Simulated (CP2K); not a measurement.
# MnI2 (P-3m1) in CP2K: a series of runs

Aim: see how the results for MnI2 move with the level of theory and the settings. Levels: PBEsol, LDA, r2SCAN. Tasks: band structure.

Everything below comes from runs of CP2K 2026.2. Logs are shortened: lines on timing, memory, paths and dates and some standing lists are left out, and cuts for length are marked.

### 1 The crystal as given

The structure is trigonal, space group P-3m1 (No. 164). Conventional cell: a = 4.160 Å, b = 4.160 Å, c = 6.820 Å, α = 90.00°, β = 90.00°, γ = 120.00°. Around I (site symmetry 3m) lie 3 Mn at 2.95 Å. Mn (site symmetry -3m) is surrounded by 6 I at 2.95 Å.

### 2 Band structure, PBEsol, collinear spin, ferromagnetic start

mni2_bands.inp reads:

```
&GLOBAL
  PROJECT mni2_bands
  RUN_TYPE ENERGY_FORCE
  PRINT_LEVEL LOW
&END GLOBAL
&FORCE_EVAL
  METHOD QS
  STRESS_TENSOR ANALYTICAL
  &DFT
    BASIS_SET_FILE_NAME BASIS_MOLOPT_UZH
    BASIS_SET_FILE_NAME BASIS_MOLOPT_UCL
    POTENTIAL_FILE_NAME POTENTIAL_UZH
    UKS T
    MULTIPLICITY 6
    &MGRID
      CUTOFF 500
      REL_CUTOFF 60
      NGRIDS 5
    &END MGRID
    &QS
      METHOD GPW
      EPS_DEFAULT 1.0E-9
    &END QS
    &KPOINTS
      SCHEME MONKHORST-PACK 7 7 4
      GAMMA_CENTERED T
      SYMMETRY T
      SYMMETRY_BACKEND SPGLIB
    &END KPOINTS
    &SCF
      SCF_GUESS ATOMIC
      EPS_SCF 1.0E-6
      MAX_SCF 150
      ADDED_MOS 15 20
      CHOLESKY OFF
      EPS_EIGVAL 1.0E-7
      &DIAGONALIZATION ON
        ALGORITHM STANDARD
      &END DIAGONALIZATION
      &MIXING ON
        METHOD PULAY_MIXING
        ALPHA 0.4
        BETA 1.5
        NBUFFER 6
      &END MIXING
      &SMEAR ON
        METHOD FERMI_DIRAC
        ELECTRONIC_TEMPERATURE [K] 300.557
      &END SMEAR
    &END SCF
    &XC
      &XC_FUNCTIONAL
        &PBE
          PARAMETRIZATION PBESOL
        &END PBE
      &END XC_FUNCTIONAL
    &END XC
    &PRINT
      &KPOINTS ON
      &END KPOINTS
      &MULLIKEN ON
      &END MULLIKEN
      &MO ON
        ENERGIES T
        OCCUPATION_NUMBERS T
        &EACH
          QS_SCF 0
        &END EACH
        ADD_LAST NUMERIC
      &END MO
      &BAND_STRUCTURE
        FILE_NAME bands.bs
        ADDED_MOS 4
        &KPOINT_SET
          UNITS B_VECTOR
          NPOINTS 10
          SPECIAL_POINT GAMMA 0.00000000 0.00000000 0.00000000
          SPECIAL_POINT M 0.50000000 0.00000000 0.00000000
          SPECIAL_POINT K 0.33333333 0.33333333 0.00000000
          SPECIAL_POINT GAMMA 0.00000000 0.00000000 0.00000000
          SPECIAL_POINT A 0.00000000 0.00000000 0.50000000
          SPECIAL_POINT L 0.50000000 0.00000000 0.50000000
          SPECIAL_POINT H 0.33333333 0.33333333 0.50000000
          SPECIAL_POINT A 0.00000000 0.00000000 0.50000000
        &END KPOINT_SET
        &KPOINT_SET
          UNITS B_VECTOR
          NPOINTS 10
          SPECIAL_POINT L 0.50000000 0.00000000 0.50000000
          SPECIAL_POINT M 0.50000000 0.00000000 0.00000000
        &END KPOINT_SET
        &KPOINT_SET
          UNITS B_VECTOR
          NPOINTS 10
          SPECIAL_POINT K 0.33333333 0.33333333 0.00000000
          SPECIAL_POINT H 0.33333333 0.33333333 0.50000000
        &END KPOINT_SET
      &END BAND_STRUCTURE
    &END PRINT
  &END DFT
  &SUBSYS
    &CELL
      ABC 4.1600000000 4.1600000000 6.8200000000
      ALPHA_BETA_GAMMA 90.0000000000 90.0000000000 120.0000000003
      PERIODIC XYZ
    &END CELL
    &COORD
      SCALED
      I   0.6666666667 0.3333333333 0.7500000000
      I   0.3333333333 0.6666666667 0.2500000000
      Mn  0.0000000000 0.0000000000 0.0000000000
    &END COORD
    &KIND I
      BASIS_SET TZVP-MOLOPT-PBE-GTH-q7
      POTENTIAL GTH-PBE-q7
    &END KIND
    &KIND Mn
      BASIS_SET TZVP-MOLOPT-SR-GTH-q15
      POTENTIAL GTH-PBE-q15
      POTENTIAL_FILE_NAME GTH_POTENTIALS
      MAGNETIZATION 4.0
    &END KIND
    &PRINT
      &ATOMIC_COORDINATES ON
      &END ATOMIC_COORDINATES
      &CELL ON
      &END CELL
      &SYMMETRY ON
      &END SYMMETRY
    &END PRINT
  &END SUBSYS
  &PRINT
    &FORCES ON
    &END FORCES
    &STRESS_TENSOR ON
    &END STRESS_TENSOR
  &END PRINT
&END FORCE_EVAL
```

Potentials or basis: POTENTIAL_UZH I GTH-PBE-q7; GTH_POTENTIALS Mn GTH-PBE-q15; TZVP-MOLOPT-PBE-GTH, TZVP-MOLOPT-SR-GTH basis.

Started as:

```sh
$ OMP_NUM_THREADS=1 cp2k.psmp -i mni2_bands.inp -o mni2_bands.out
```

mni2_bands.out:

```text

 CP2K| version string:                                       CP2K version 2026.2
 CP2K| Input file name                                            mni2_bands.inp

 GLOBAL| Force Environment number                                              1
 GLOBAL| Basis set file name                                    BASIS_MOLOPT_UZH
 GLOBAL| Potential file name                                       POTENTIAL_UZH
 GLOBAL| MM Potential file name                                     MM_POTENTIAL
 GLOBAL| Coordinate file name                                      __STD_INPUT__
 GLOBAL| Method name                                                        CP2K
 GLOBAL| Project name                                                 mni2_bands
 GLOBAL| Run type                                                   ENERGY_FORCE
 GLOBAL| FFT library                                                       FFTW3
[... 6 lines left out ...]
 GLOBAL| Total number of message passing processes                             1
 GLOBAL| Number of threads for this process                                    1
 GLOBAL| CPU model name                          AMD EPYC 7R43 64-Core Processor

 CELL| Volume [angstrom^3]:                                           102.211949
 CELL| Vector a [angstrom]:       4.160     0.000     0.000   |a| =     4.160000
 CELL| Vector b [angstrom]:      -2.080     3.603     0.000   |b| =     4.160000
 CELL| Vector c [angstrom]:       0.000     0.000     6.820   |c| =     6.820000
 CELL| Angle (b,c), alpha [degree]:                                    90.000000
 CELL| Angle (a,c), beta  [degree]:                                    90.000000
 CELL| Angle (a,b), gamma [degree]:                                   120.000000
 CELL| Numerically orthorhombic:                                              NO
 CELL| Periodicity                                                           XYZ

 CELL_REF| Volume [angstrom^3]:                                       102.211949
 CELL_REF| Vector a [angstrom     4.160     0.000     0.000   |a| =     4.160000
 CELL_REF| Vector b [angstrom    -2.080     3.603     0.000   |b| =     4.160000
 CELL_REF| Vector c [angstrom     0.000     0.000     6.820   |c| =     6.820000
 CELL_REF| Angle (b,c), alpha [degree]:                                90.000000
 CELL_REF| Angle (a,c), beta  [degree]:                                90.000000
 CELL_REF| Angle (a,b), gamma [degree]:                               120.000000
 CELL_REF| Numerically orthorhombic:                                          NO
 CELL_REF| Periodicity                                                       XYZ
[... 9 lines left out ...]
 TOTAL NUMBERS AND MAXIMUM NUMBERS

  Total number of            - Atomic kinds:                                   2
                             - Atoms:                                          3
                             - Shell sets:                                     3
                             - Shells:                                        25
                             - Primitive Cartesian functions:                 14
                             - Cartesian basis functions:                     77
                             - Spherical basis functions:                     69

  Maximum angular momentum of- Orbital basis functions:                        3
                             - Local part of the GTH pseudopotential:          2
                             - Non-local part of the GTH pseudopotential:      4

 MODULE QUICKSTEP: ATOMIC COORDINATES IN ANGSTROM

   Atom Kind Element         X             Y             Z       Z(eff)     Mass
      1    1 I    53      2.080000      1.200889      5.115000   7.0000 126.9045
      2    1 I    53     -0.000000      2.401777      1.705000   7.0000 126.9045
      3    2 Mn   25      0.000000      0.000000      0.000000  15.0000  54.9380

 Crystal Symmetry Information
       International Symbol:                                               P-3m1
[... 34 lines left out ...]
 MO|
 MO|  Index      Eigenvalue [a.u.]        Eigenvalue [eV]             Occupation
 MO|      1              -2.970151             -80.821917               1.000000
 MO|      2              -1.716402             -46.705670               1.000000
 MO|      3              -1.716381             -46.705104               1.000000
 MO|      4              -1.716036             -46.695727               1.000000
 MO|      5              -0.319617              -8.697217               1.000000
 MO|      6              -0.316276              -8.606305               1.000000
[... 531 lines left out ...]
 MO|     31               0.750926              20.433730               0.000000
 MO|     32               0.753474              20.503082               0.000000
 MO| Sum:                                                              12.000000
 MO| E(Fermi):            0.149727 a.u.          4.074284 eV
 MO| Band gap:            0.111116 a.u.          3.023609 eV

 [... the levels of further k-points ...]

  Integrated spin density:                                          4.9999999150
  Integrated absolute spin density:                                 5.0001647405

 !-----------------------------------------------------------------------------!
                     Mulliken Population Analysis

 #  Atom  Element  Kind  Atomic population (alpha,beta) Net charge  Spin moment
       1     I        1         3.547349     3.449106     0.003545     0.098243
       2     I        1         3.547350     3.449106     0.003544     0.098243
       3     Mn       2         9.905301     5.101788    -0.007089     4.803513
 # Total charge and spin       17.000000    12.000000    -0.000000     5.000000

 !-----------------------------------------------------------------------------!

 KPOINTS| Band Structure Calculation
 KPOINTS| Number of k-point sets                                               3
 KPOINTS| Number of added MOs/bands                                            4
 KPOINTS| Number of k-points in set    1                                      71
 KPOINTS| In units of b-vector [2pi/Bohr]
 KPOINTS| Special point     1       GAMMA     0.000000     0.000000     0.000000
 KPOINTS| Special point     2           M     0.500000     0.000000     0.000000
 KPOINTS| Special point     3           K     0.333333     0.333333     0.000000
 KPOINTS| Special point     4       GAMMA     0.000000     0.000000     0.000000
 KPOINTS| Special point     5           A     0.000000     0.000000     0.500000
 KPOINTS| Special point     6           L     0.500000     0.000000     0.500000
 KPOINTS| Special point     7           H     0.333333     0.333333     0.500000
 KPOINTS| Special point     8           A     0.000000     0.000000     0.500000
 KPOINTS| Number of k-points in set    2                                      11
 KPOINTS| In units of b-vector [2pi/Bohr]
 KPOINTS| Special point     1           L     0.500000     0.000000     0.500000
 KPOINTS| Special point     2           M     0.500000     0.000000     0.000000
 KPOINTS| Number of k-points in set    3                                      11
 KPOINTS| In units of b-vector [2pi/Bohr]
 KPOINTS| Special point     1           K     0.333333     0.333333     0.000000
 KPOINTS| Special point     2           H     0.333333     0.333333     0.500000

 ENERGY| Total FORCE_EVAL ( QS ) energy [hartree]           -126.896140644842859

 FORCES| Atomic forces [hartree/bohr]
 FORCES|   Atom     x               y               z               |f|
 FORCES|      1 -1.01521348E-07  2.88585194E-08  8.18941590E-03   8.18941590E-03
 FORCES|      2  1.01528666E-07 -5.52232102E-08 -8.18939797E-03   8.18939797E-03
 FORCES|      3 -1.20727537E-12  2.63513162E-08 -1.75335089E-08   3.16514739E-08
 FORCES| Sum     6.11062282E-12 -1.33746247E-11  3.93073215E-10
 FORCES| Total atomic force                                       3.93348157E-10

 STRESS| Analytical stress tensor [bar]
 STRESS|                        x                   y                   z
 STRESS|      x       -1.75547834786E+04   2.83461020797E-01   3.01403685523E-01
 STRESS|      y        2.83461020797E-01  -1.75543342764E+04  -1.35130885222E-01
 STRESS|      z        3.01403685523E-01  -1.35130885222E-01  -1.68829578637E+04
 STRESS| 1/3 Trace                                            -1.73306918729E+04
 STRESS| Determinant                                          -5.20269512970E+12

 STRESS| Eigenvectors and eigenvalues of the analytical stress tensor [bar]
 STRESS|                        1                   2                   3
 STRESS| Eigenvalues  -1.75549206968E+04  -1.75541972206E+04  -1.68829577013E+04
 STRESS|      x           0.900289724420      0.435290949719      0.000448548805
 STRESS|      y          -0.435290903505      0.900289836048     -0.000201084947
 STRESS|      z          -0.000491354387     -0.000014214503      0.999999879184
```

Wall time 62 s (1 thread of AMD EPYC 7R43 (Zen 3), shared host); peak memory 0.58 GiB.

Results:

```yaml
Free_energy: -3453.0196 eV
Pressure: -1.7 GPa
Largest_force: 0.421 eV/Å
Net_moment: 5.00 μB per cell
Absolute_moment: 5.00 μB per cell
Site_moments: I +0.10; Mn +4.80 μB
Mulliken_charges: I +0.00; Mn -0.01 e
```

Forces in eV/Å, atoms in the order of the input:
```
I    0.000  0.000  0.421
I    0.000  0.000 -0.421
Mn   0.000  0.000  0.000
```

Caveat: Mulliken charges move with the basis; the potentials were made for another functional, which shifts forces and pressure; the cell's inner coordinates are idealised or old, which leaves forces on the atoms; this functional lacks dispersion, which binds the layers, so the pressure and a relaxed spacing across them are unreliable; the basis of atomic orbitals isn't converged, which shifts pressures, moduli and gaps.

### 3 Band structure, LDA, collinear spin, ferromagnetic start

mni2_bands.inp, as its differences from that of step 2:

```diff
@@ -11,3 +11,3 @@
     BASIS_SET_FILE_NAME BASIS_MOLOPT_UCL
-    POTENTIAL_FILE_NAME POTENTIAL_UZH
+    POTENTIAL_FILE_NAME GTH_POTENTIALS
     UKS T
@@ -47,3 +47,3 @@
         METHOD FERMI_DIRAC
-        ELECTRONIC_TEMPERATURE [K] 300.557
+        ELECTRONIC_TEMPERATURE [K] 580.226
       &END SMEAR
@@ -52,5 +52,6 @@
       &XC_FUNCTIONAL
-        &PBE
-          PARAMETRIZATION PBESOL
-        &END PBE
+        &LDA_X
+        &END LDA_X
+        &LDA_C_PW
+        &END LDA_C_PW
       &END XC_FUNCTIONAL
@@ -70,2 +71,7 @@
       &END MO
+      &LOWDIN ON
+      &END LOWDIN
+      &HIRSHFELD ON
+        SHAPE_FUNCTION DENSITY
+      &END HIRSHFELD
       &BAND_STRUCTURE
@@ -102,4 +108,5 @@
     &CELL
-      ABC 4.1600000000 4.1600000000 6.8200000000
-      ALPHA_BETA_GAMMA 90.0000000000 90.0000000000 120.0000000003
+      A 4.1600000000 0.0000000000 0.0000000000
+      B -2.0800000000 3.6026656797 0.0000000000
+      C 0.0000000000 0.0000000000 6.8200000000
       PERIODIC XYZ
@@ -114,3 +121,3 @@
       BASIS_SET TZVP-MOLOPT-PBE-GTH-q7
-      POTENTIAL GTH-PBE-q7
+      POTENTIAL GTH-PADE-q7
     &END KIND
@@ -118,4 +125,3 @@
       BASIS_SET TZVP-MOLOPT-SR-GTH-q15
-      POTENTIAL GTH-PBE-q15
-      POTENTIAL_FILE_NAME GTH_POTENTIALS
+      POTENTIAL GTH-PADE-q15
       MAGNETIZATION 4.0
@@ -127,4 +133,2 @@
       &END CELL
-      &SYMMETRY ON
-      &END SYMMETRY
     &END PRINT
```

Potentials or basis: GTH_POTENTIALS I GTH-PADE-q7, Mn GTH-PADE-q15; TZVP-MOLOPT-PBE-GTH, TZVP-MOLOPT-SR-GTH basis.

Started as:

```sh
$ OMP_NUM_THREADS=1 cp2k.psmp -i mni2_bands.inp -o mni2_bands.out
```

It took 80 s on 1 thread of AMD EPYC 7R43 (Zen 3), shared host; peak memory 0.54 GiB.

The run converged. Its results:

- Free energy: -3460.2855 eV
- Pressure: -3.4 GPa
- Largest force: 0.601 eV/Å
- Net moment: 5.00 μB per cell
- Absolute moment: 5.00 μB per cell
- Site moments: I +0.12; Mn +4.76 μB
- Mulliken charges: I +0.01; Mn -0.02 e
- Hirshfeld charges: I -0.05; Mn +0.11 e

Forces on the atoms (eV/Å):
```
I    0.000  0.000  0.601
I    0.000  0.000 -0.601
Mn   0.000  0.000  0.000
```

Stress tensor (GPa, compression positive):
```
-3.38  0.00  0.00
 0.00 -3.38  0.00
 0.00  0.00 -3.49
```

Caveat: Mulliken charges move with the basis; the cell's inner coordinates are idealised or old, which leaves forces on the atoms; the basis of atomic orbitals isn't converged, which shifts pressures, moduli and gaps.

### 4 Band structure, r2SCAN, collinear spin, ferromagnetic start

mni2_bands.inp, as its differences from that of step 3:

```diff
@@ -11,3 +11,3 @@
     BASIS_SET_FILE_NAME BASIS_MOLOPT_UCL
-    POTENTIAL_FILE_NAME GTH_POTENTIALS
+    POTENTIAL_FILE_NAME POTENTIAL_UZH
     UKS T
@@ -15,3 +15,3 @@
     &MGRID
-      CUTOFF 500
+      CUTOFF 750
       REL_CUTOFF 60
@@ -47,3 +47,3 @@
         METHOD FERMI_DIRAC
-        ELECTRONIC_TEMPERATURE [K] 580.226
+        ELECTRONIC_TEMPERATURE 300.56
       &END SMEAR
@@ -52,6 +52,6 @@
       &XC_FUNCTIONAL
-        &LDA_X
-        &END LDA_X
-        &LDA_C_PW
-        &END LDA_C_PW
+        &MGGA_X_R2SCAN
+        &END MGGA_X_R2SCAN
+        &MGGA_C_R2SCAN
+        &END MGGA_C_R2SCAN
       &END XC_FUNCTIONAL
@@ -108,5 +108,4 @@
     &CELL
-      A 4.1600000000 0.0000000000 0.0000000000
-      B -2.0800000000 3.6026656797 0.0000000000
-      C 0.0000000000 0.0000000000 6.8200000000
+      ABC 4.1600000000 4.1600000000 6.8200000000
+      ALPHA_BETA_GAMMA 90.0000000000 90.0000000000 120.0000000003
       PERIODIC XYZ
@@ -114,5 +113,4 @@
     &COORD
-      SCALED
-      I   0.6666666667 0.3333333333 0.7500000000
-      I   0.3333333333 0.6666666667 0.2500000000
+      I   2.0800000002 1.2008885598 5.1150000000
+      I   -0.0000000002 2.4017771199 1.7050000000
       Mn  0.0000000000 0.0000000000 0.0000000000
@@ -120,4 +118,4 @@
     &KIND I
-      BASIS_SET TZVP-MOLOPT-PBE-GTH-q7
-      POTENTIAL GTH-PADE-q7
+      BASIS_SET TZVP-MOLOPT-SCAN-GTH-q7
+      POTENTIAL GTH-SCAN-q7
     &END KIND
@@ -125,3 +123,3 @@
       BASIS_SET TZVP-MOLOPT-SR-GTH-q15
-      POTENTIAL GTH-PADE-q15
+      POTENTIAL GTH-SCAN-q15
       MAGNETIZATION 4.0
@@ -133,2 +131,4 @@
       &END CELL
+      &SYMMETRY ON
+      &END SYMMETRY
     &END PRINT
```

Potentials or basis: POTENTIAL_UZH I GTH-SCAN-q7, Mn GTH-SCAN-q15; TZVP-MOLOPT-SCAN-GTH, TZVP-MOLOPT-SR-GTH basis.

Started as:

```sh
$ OMP_NUM_THREADS=1 cp2k.psmp -i mni2_bands.inp -o mni2_bands.out
```

It took 1.8 min on 1 thread of AMD EPYC 7R43 (Zen 3), shared host; peak memory 0.83 GiB.

The run converged. Its results:

| Property | Result |
| --- | --- |
| Free energy | -3443.4740 eV |
| Pressure | -0.3 GPa |
| Largest force | 0.274 eV/Å |
| Net moment | 5.00 μB per cell |
| Absolute moment | 5.01 μB per cell |
| Site moments | I +0.07; Mn +4.86 μB |
| Mulliken charges | I -0.14; Mn +0.28 e |
| Hirshfeld charges | I -0.11; Mn +0.21 e |

Forces in eV/Å, atoms in the order of the input:
```
I    0.000  0.000  0.274
I    0.000  0.000 -0.274
Mn   0.000  0.000  0.000
```

Stress tensor (GPa, compression positive):
```
-0.22  0.00  0.00
 0.00 -0.22  0.00
 0.00  0.00 -0.40
```

Caveat: Mulliken charges move with the basis; the cell's inner coordinates are idealised or old, which leaves forces on the atoms; the basis of atomic orbitals isn't converged, which shifts pressures, moduli and gaps. Spin-orbit coupling is left out, which matters for the levels of I.

### 5 Overview

```csv
level,potentials or basis,smearing,CUTOFF of the grids,pressure (GPa),moment (μB),largest force (eV/Å)
PBEsol,"POTENTIAL_UZH I GTH-PBE-q7; GTH_POTENTIALS Mn GTH-PBE-q15; TZVP-MOLOPT-PBE-GTH, TZVP-MOLOPT-SR-GTH basis",fermi-dirac 0.0259 eV,500 Ry,-1.7,5.00,0.42
LDA,"GTH_POTENTIALS I GTH-PADE-q7, Mn GTH-PADE-q15; TZVP-MOLOPT-PBE-GTH, TZVP-MOLOPT-SR-GTH basis",fermi-dirac 0.05 eV,500 Ry,-3.4,5.00,0.60
r2SCAN,"POTENTIAL_UZH I GTH-SCAN-q7, Mn GTH-SCAN-q15; TZVP-MOLOPT-SCAN-GTH, TZVP-MOLOPT-SR-GTH basis",fermi-dirac 0.0259 eV,750 Ry,-0.3,5.00,0.27
```

Alike in all rows: task band structure; spin collinear, ferromagnetic start; cell as given; k mesh 7 × 7 × 4.

Caveats: the cell's inner coordinates are idealised or old, which leaves forces on the atoms; the basis of atomic orbitals isn't converged, which shifts pressures, moduli and gaps; the potentials were made for another functional, which shifts forces and pressure (some runs); this functional lacks dispersion, which binds the layers, so the pressure and a relaxed spacing across them are unreliable (some runs).

Absolute energies hang on the potentials; compare differences alone.
